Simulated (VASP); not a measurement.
Crystal: EuSe.

```
Eu Se
1.0
     0.00000    3.09550    3.09550
     3.09550    0.00000    3.09550
     3.09550    3.09550    0.00000
Eu Se
1 1
Direct
  0.00000 0.00000 0.00000
  0.50000 0.50000 0.50000
```

| Quantity | Value |
| --- | --- |
| Program | VASP 6.6.1 |
| Task | relaxation of cell and atoms |
| Functional | PBEsol |
| Potentials or basis | VASP PAW PBE potentials, release 64 (Eu_2, Se), 4f in core |
| Cutoff | 680 eV |
| k mesh | 8 × 8 × 8 |
| Occupations | tetrahedron |
| Spin | collinear spin, ferromagnetic start |
| Starting moments | [7.0, 0.0] μB |

At the start: pressure -4.1 GPa; volume 29.66 Å³/atom.

Problem. How do energy, volume and symmetry change on relaxing?

Solution. Over 4 steps the energy falls by 35.5 meV/atom and the volume is 27.09 Å³/atom (-8.7 %); space group Fm-3m (No. 225, to 0.05 Å); moment 0.00 μB per cell.

The path:
```csv
step,energy change (eV),largest force (eV/Å),pressure (GPa),volume (Å³)
1,0.0000,0.0000,-4.08,59.32
2,-0.0662,0.0000,1.28,52.97
3,-0.0709,0.0000,-0.14,54.31
4,-0.0710,0.0000,0.00,54.17
```

Final structure:
```
Eu Se
1.0
     0.00000    3.00321    3.00321
     3.00321    0.00000    3.00321
     3.00321    3.00321    0.00000
Eu Se
1 1
Direct
  0.00000 0.00000 0.00000
  0.50000 0.50000 0.50000
```

Caveat: the PAW data sets were made with another functional, which shifts forces and pressure a little.

Timing: the PBEsol cell relaxation behind this (2 atoms in its input) took 3.1 min of wall time on one MPI rank of Intel Xeon 6975P-C (Granite Rapids). The host was shared with other jobs, which can slow a run.
